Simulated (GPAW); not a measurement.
The system is SrNbO3.

```
Nb Sr O
1.0
     4.06969    0.00000    0.00000
     0.00000    4.06969    0.00000
     0.00000    0.00000    4.06969
Nb Sr O
1 1 3
Cartesian
  0.0000 0.0000 0.0000
  2.0348 2.0348 2.0348
  2.0348 0.0000 0.0000
  0.0000 0.0000 2.0348
  0.0000 2.0348 0.0000
```

The cell comes from a database or a generator and needn't be the stable form of this composition.

```yaml
Program: GPAW 26.7.0
Task: relaxation of cell and atoms
Functional: PBEsol
Dispersion: D4
Potentials_or_basis: PAW data sets generated in the run's folder for this functional
Cutoff: 800 eV
Basis: pw
k_mesh: 6 × 6 × 6
Occupations: fermi-dirac, width 0.05 eV
Spin: no spin polarisation
```

At the start: pressure -8.9 GPa; volume 13.48 Å³/atom.

Q: How do energy, volume and symmetry change on relaxing?

A: Over 4 steps the energy falls by 19.5 meV/atom and the volume is 12.80 Å³/atom (-5.1 %); space group Pm-3m (No. 221, to 0.05 Å).

The path:
| step | energy change (eV) | largest force (eV/Å) | pressure (GPa) | volume (Å³) |
| --- | --- | --- | --- | --- |
| 1 | 0.0000 | 0.0000 | -8.91 | 67.40 |
| 2 | -0.0224 | 0.0000 | -7.92 | 66.97 |
| 3 | -0.0972 | 0.0000 | 0.57 | 63.79 |
| 4 | -0.0976 | 0.0000 | -0.03 | 63.99 |

Final structure:
```yaml
crystal:
  lattice:
    - [3.99974, 0.00000, 0.00000]
    - [0.00000, 3.99974, 0.00000]
    - [0.00000, 0.00000, 3.99974]
  atoms:
    - { symbol: Nb, position: [0.00000, 0.00000, 0.00000] }
    - { symbol: Sr, position: [0.50000, 0.50000, 0.50000] }
    - { symbol: O, position: [0.50000, 0.00000, 0.00000] }
    - { symbol: O, position: [0.00000, 0.00000, 0.50000] }
    - { symbol: O, position: [0.00000, 0.50000, 0.00000] }
```

Caveat: the real-space grid changes only in steps as the cell moves; an odd number of electrons without spin polarisation forces a metal; a magnetic or distorted state may lie lower; pairwise dispersion overbinds metals, which lowers pressure and volume.

Time and hardware: the PBEsol+D4 cell relaxation behind this (5 atoms in its input) took 2.4 min of wall time on one thread of Arm Neoverse V2. The host was shared with other jobs.
